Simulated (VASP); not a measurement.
# PbSe: on-the-fly training of a machine-learned force field

PbSe, Fm-3m (no. 225), 16 atoms in the cell. PBE, machine-learned force field (on-the-fly training); PAW potentials Pb, Se (PBE set).

Atoms in the training cell: 16; Temperature the field is meant for (K): 300; Ensemble of the training: NpT, Langevin, temperature ramp.

## Input

INCAR:
```
SYSTEM = PbSe
PREC = Normal
ENCUT = 280
EDIFF = 1E-6
ISMEAR = 0
SIGMA = 0.2
ALGO = Normal
LREAL = Auto
LASPH = .True.
NELM = 80
NELMIN = 4
LWAVE = .False.
LCHARG = .False.
GGA = PE
KPAR = 8
IBRION = 0
NSW = 3000
POTIM = 3
TEBEG = 90
TEEND = 390
ISYM = 0
MDALGO = 3
LANGEVIN_GAMMA = 10 10
ISIF = 3
RANDOM_SEED = 334396 0 0
LANGEVIN_GAMMA_L = 5
PMASS = 100
ML_LMLFF = .True.
ML_MODE = train
NWRITE = 0
ML_MCONF = 600
ML_MB = 1200
```

KPOINTS:
```
k-points
0
Gamma
  3 3 3
```

POSCAR:
```
PbSe
1.0
    0.000000000000      6.121300000000      6.121300000000
    6.121300000000      0.000000000000      6.121300000000
    6.121300000000      6.121300000000      0.000000000000
Pb Se
8 8
Direct
   -0.003777575968      0.001343175216     -0.009203578319
    0.004044766767     -0.002969442251      0.507090578984
    0.002531877555      0.504807208300     -0.010224168624
   -0.012719567401      0.500630677812      0.515393203157
    0.513532256555     -0.011543635440      0.002150873718
    0.502377988382     -0.013779742651      0.496801634971
    0.497196521486      0.495811695347     -0.001979876231
    0.494090001959      0.500132487466      0.505291639471
    0.244007126472      0.239888222182      0.264126982038
    0.245603029808      0.252699730473      0.744783842039
    0.256235064773      0.743393585275      0.243967739149
    0.244414034186      0.751702571792      0.745314358426
    0.749808402895      0.252394910772      0.236908058515
    0.764684300859      0.242339576316      0.746786753667
    0.755725396244      0.733475754222      0.246941967251
    0.740306691312      0.740203039090      0.760120982476
```

Commands:
```
cat potpaw_PBE.64/Pb/POTCAR potpaw_PBE.64/Se/POTCAR > POTCAR
# POSCAR: the crystal's sites, moved at random by about 0.06 A along each axis
mpirun -np 8 vasp_std > vasp.out
cp ML_ABN ../ML_AB.train
cp ML_FFN ../ML_FF.train
```

## Result

- MD steps with a DFT calculation: 150
- MD steps: 3000
- Force error on the training data while learning (meV/Å): 10.7
- Energy error on the training data while learning (meV/atom): 0.277
- Last threshold of the force error (eV/Å): 0.0059

Errors on the training data as learning went on:

| MD step | Energy (meV/atom) | Forces (meV/Å) | Stress (kbar) |
|---|---|---|---|
| 1 | 0.606 | 18.2 | 8.28 |
| 4 | 0.002 | 12.1 | 0.14 |
| 7 | 0.004 | 7.0 | 0.12 |
| 10 | 0.007 | 7.1 | 0.14 |
| 63 | 0.060 | 5.6 | 0.21 |
| 589 | 0.081 | 5.8 | 0.25 |
| 845 | 0.101 | 6.8 | 0.26 |
| 1244 | 0.113 | 7.5 | 0.25 |
| 1410 | 0.118 | 7.9 | 0.24 |
| 1748 | 0.143 | 8.0 | 0.24 |
| 2209 | 0.161 | 8.4 | 0.26 |
| 2456 | 0.243 | 9.2 | 0.28 |
| 2700 | 0.254 | 10.0 | 0.30 |
| 2917 | 0.277 | 10.7 | 0.31 |

DFT calculations in each fifth of the run: 34, 26, 31, 25, 34.

ML_LOGFILE:
```
ML_LOGFILE 0.2.5

* MEMORY INFORMATION ********************

Estimated memory consumption for ML force field generation (MB):

Persistent allocations for force field  :    139.8
|
|-- CMAT for basis  :     25.3
|-- SINV for basis  :      6.3
|-- FMAT for basis  :     84.5
|-- DESC for basis  :      3.0
|-- DESC product matrix  :      3.2

Persistent allocations for ab initio data     :      1.0
|
|-- Ab initio data  :      0.9
|-- Ab initio data (new)  :      0.0

Temporary allocations for sparsification  :     44.0
|
|-- SVD matrices  :     43.9

Other temporary allocations  :     17.1
|
|-- Descriptors  :      3.2
|-- Regression  :     10.7
|-- Prediction  :      3.1

Total memory consumption  :    207.9

********************

* MACHINE LEARNING SETTINGS ********************

General settings
------------------------------------------------------------
Machine learning operation mode in strings (supertag)  :         train (I) ML_MODE
Machine learning operation mode  :             0     ML_ISTART
Machine learning force field type  :        kernel     ML_TYPE
Controls the verbosity of the output at each MD step when machine learning is used  :             1     ML_OUTPUT_MODE
[... 444 lines left out ...]

Program part                                         system clock (sec)       cpu time (sec)
---------------------------------------------------|--------------------|-------------------
Setup (file I/O, parameters,...)                   |              0.205 |              0.206
Descriptor and design matrix                       |              6.511 |              6.488
Sparsification of configurations                   |              0.772 |              0.772
Regression                                         |              1.521 |              1.507
Prediction                                         |             13.356 |             13.285
---------------------------------------------------|--------------------|-------------------
TOTAL                                              |             22.366 |             22.257

********************
```

Limits: These errors are on the data that the field was fitted to, not on fresh structures.

VASP 6.6.1 took 1419 s on 8 cores (Intel Xeon 6975P-C (Granite Rapids)), a shared host.
